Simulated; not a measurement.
SrC₂ (C2/c) from a database of computed structures, relaxed with r2SCAN in a plane-wave code. It is monoclinic, C2/c (No. 15); conventional cell a = 7.040 Å, b = 4.455 Å, c = 7.721 Å, β = 107.3°, 19.26 Å³ an atom. Sr is surrounded by 8 C at 2.76–2.99 Å; C is surrounded by 1 C at 1.25 Å and 4 Sr at 2.76–2.99 Å.

The axes x, y and z are those of this cell:
```
CELL_PARAMETERS angstrom
3.52019 -2.22730 0.01936
3.52019 2.22730 0.01936
-2.33869 0.00000 7.35798
ATOMIC_POSITIONS crystal
Sr 0.17952 0.82048 0.75000
Sr 0.82048 0.17952 0.25000
C 0.42384 0.13230 0.55615
C 0.86770 0.57616 0.94385
C 0.13230 0.42384 0.05615
C 0.57616 0.86770 0.44385
```

Unstrained: The PBE gap is indirect, 2.197 eV (Γ–C (0.58 of the way from Γ) to Y₂), below the direct gap of 2.501 eV at Y₂. r2SCAN gives an indirect gap of 2.533 eV, from Γ–C (0.58 of the way from Γ) to Y₂; the least direct gap is 2.853 eV at Y₂. HSE06 gives an indirect gap of 3.477 eV, from Γ–C (0.58 of the way from Γ) to Y₂; the least direct gap is 3.824 eV at Y₂. Meshes: PBE 8×8×4, r2SCAN 8×8×4, HSE06 4×4×2. Strains are changes of length per length. After each strain the atoms were relaxed again with r2SCAN in this cell and within any symmetry left, so distortions that break it or need a larger cell weren't tested; points keep the names that they have in the unstrained zone. No spin polarisation and no zero-point or thermal motion.

Problem. Estimate what isotropic -4.18 % on every length does to the gap.

Solution. PBE: the gap goes from 2.197 to 1.771 eV (-0.426 eV). r2SCAN: the gap goes from 2.533 to 2.100 eV (-0.433 eV). HSE06: the gap goes from 3.477 to 3.045 eV (-0.432 eV). The r2SCAN energy rises by 54.0 meV an atom.

Problem. Estimate what isotropic -3.68 % on every length does to the gap.

Solution. PBE: the gap goes from 2.197 to 1.828 eV (-0.370 eV). r2SCAN: the gap goes from 2.533 to 2.158 eV (-0.376 eV). HSE06: the gap goes from 3.477 to 3.103 eV (-0.374 eV). The r2SCAN energy rises by 41.1 meV an atom.

Problem. Apply uniaxial -2.83 % along x, other directions held. How far does the gap move, against the unstrained cell?

Solution. PBE: the gap goes from 2.197 to 2.129 eV (-0.068 eV). r2SCAN: the gap goes from 2.533 to 2.462 eV (-0.071 eV). HSE06: the gap goes from 3.477 to 3.412 eV (-0.066 eV). The r2SCAN energy rises by 3.9 meV an atom.

Spin-orbit coupling is left out.

Where an edge lies off the special points, it is a point of the mesh or the k point where a search put PBE's edge or least direct gap, reused for the other functionals, whose own edges may lie a little apart.

The meshes of the hybrids are coarse, so their gaps aren't converged to the digits shown.

Wall times with 6 atoms in the input: PBE single point (4 runs), 5 to 7.1 s each; r2SCAN single point (4 runs), 15 to 17 s each; HSE06 single point (4 runs), 50 to 58 s each. They ran on 4 threads of Arm Neoverse N1. Launch command: `dft run input.yaml --threads 4 --pin off --max-ram 4608MiB --backend cpu --events-out ev --progress --plain --runs-dir out`. Each time covers all that its run computed. The hosts were shared, so the times are rough. The program was a development build.
